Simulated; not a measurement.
CsI (started from an entry of an open crystallographic database), relaxed with r2SCAN in a PAW code. The symmetry is Pm-3m (No. 221, cubic); a = 4.608 Å in the conventional setting, 48.93 Å³ an atom. Cs is surrounded by 8 I at 3.99 Å; I is surrounded by 8 Cs at 3.99 Å.

The axes x, y and z are those of this cell:
```
CELL_PARAMETERS angstrom
4.60808 0.00000 0.00000
0.00000 4.60808 0.00000
0.00000 0.00000 4.60808
ATOMIC_POSITIONS crystal
Cs 0.00000 0.00000 0.00000
I 0.50000 0.50000 0.50000
```

Unstrained: With PBE the valence top lies at M and the conduction bottom at Γ, 3.802 eV higher; the smallest vertical gap, at Γ, is 3.891 eV. r2SCAN gives an indirect gap of 4.517 eV, from M to Γ; the least direct gap is 4.607 eV at Γ. The HSE06 gap is indirect, 4.795 eV (M to Γ), below the direct gap of 4.891 eV at Γ. Meshes: PBE 6×6×6, r2SCAN 6×6×6, HSE06 4×4×4. Strains are changes of length per length, and xy shears are angles. After each strain the atoms were relaxed again with r2SCAN within the symmetry that the strain leaves, so tilts or polar shifts that break it weren't tested; points keep the names that they have in the unstrained zone. Calculated for a static, non-magnetic cell.

Question: One strain changed the r2SCAN stress by xx +0.76, yy +0.20, zz +0.20 GPa (compression positive) and the gap by -0.012 eV (PBE), -0.047 eV (r2SCAN), -0.012 eV (HSE06). Which kind of strain was it, and roughly how large?

Answer: Uniaxial -2.9 % along x, other directions held. The pattern of the stress gives the kind; the size needs the stiffness, so it is an estimate.

Question: Estimate what xy shear, engineering strain (angle) +1.91 % does to the gap.

Answer: PBE: the gap goes from 3.802 to 3.802 eV (0.000 eV). r2SCAN: the gap goes from 4.517 to 4.517 eV (0.000 eV). HSE06: the gap goes from 4.795 to 4.795 eV (0.000 eV). The r2SCAN energy rises by 0.4 meV an atom.

Spin-orbit coupling is left out, which matters wherever the heavy atoms make up the band edges.

The meshes of the hybrids are coarse, so their gaps aren't converged to the digits shown.

Wall-clock times with 2 atoms in the input: PBE single point (3 runs), 1.7 to 3.5 s each; r2SCAN single point (3 runs), 4.1 to 8.1 s each; HSE06 single point (3 runs), 44 to 54 s each. They ran on 4 threads of Arm Neoverse N1. Launch command of the longest: `dft run input.yaml --threads 4 --pin off --max-ram 3686MiB --backend cpu --events-out ev --progress --plain --runs-dir out`. This isn't a like-for-like benchmark. The hosts were shared, and the program was a development build.
